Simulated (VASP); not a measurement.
Crystal: GaAs.

```
As Ga
1.0
     3.99359    0.00000    0.00000
    -1.99680    3.45855    0.00000
     0.00000    0.00000    6.58611
As Ga
2 2
Cartesian
  1.9968 1.1529 5.7564
  0.0000 2.3057 2.4633
  1.9968 1.1529 3.2929
  0.0000 2.3057 6.5860
```

Measurements of this composition are mostly on another form, of space group No. 216.

```yaml
Program: VASP 6.6.1
Task: relaxation of cell and atoms
Functional: TPSS
Potentials_or_basis: VASP PAW PBE potentials, release 64 (As, Ga_d)
Cutoff: 600 eV
k_mesh: 8 × 8 × 4
Occupations: fermi-dirac, width 0.05 eV
Spin: no spin polarisation
```

At the start: pressure 1.5 GPa; volume 22.74 Å³/atom.

Q: How do energy, volume and symmetry change on relaxing?

A: Over 5 steps the energy falls by 2.2 meV/atom and the volume is 23.23 Å³/atom (+2.2 %); space group P6_3mc (No. 186, to 0.05 Å).

Step by step:
```tsv
step	energy change (eV)	largest force (eV/Å)	pressure (GPa)	volume (Å³)
1	0.0000	0.0085	1.46	90.97
2	-0.0078	0.0173	-0.50	93.72
3	-0.0089	0.0105	-0.01	92.97
4	-0.0089	0.0101	0.03	92.93
5	-0.0089	0.0046	0.03	92.93
```

Final structure:
```yaml
crystal:
  lattice:
    - [4.02383, 0.00000, 0.00000]
    - [-2.01191, 3.48474, 0.00000]
    - [0.00000, 0.00000, 6.62742]
  atoms:
    - { symbol: As, position: [0.66667, 0.33333, 0.87404] }
    - { symbol: As, position: [0.33333, 0.66667, 0.37404] }
    - { symbol: Ga, position: [0.66667, 0.33333, 0.49996] }
    - { symbol: Ga, position: [0.33333, 0.66667, 0.99996] }
```

Caveat: the PAW data sets were made with another functional, which shifts forces and pressure a little.

The TPSS cell relaxation behind this (4 atoms in its input) took 20 min on one MPI rank of AMD EPYC 7R13 (Zen 3). Command: `mpirun -np 1 vasp_std > vasp.out`. The host was shared with other jobs.
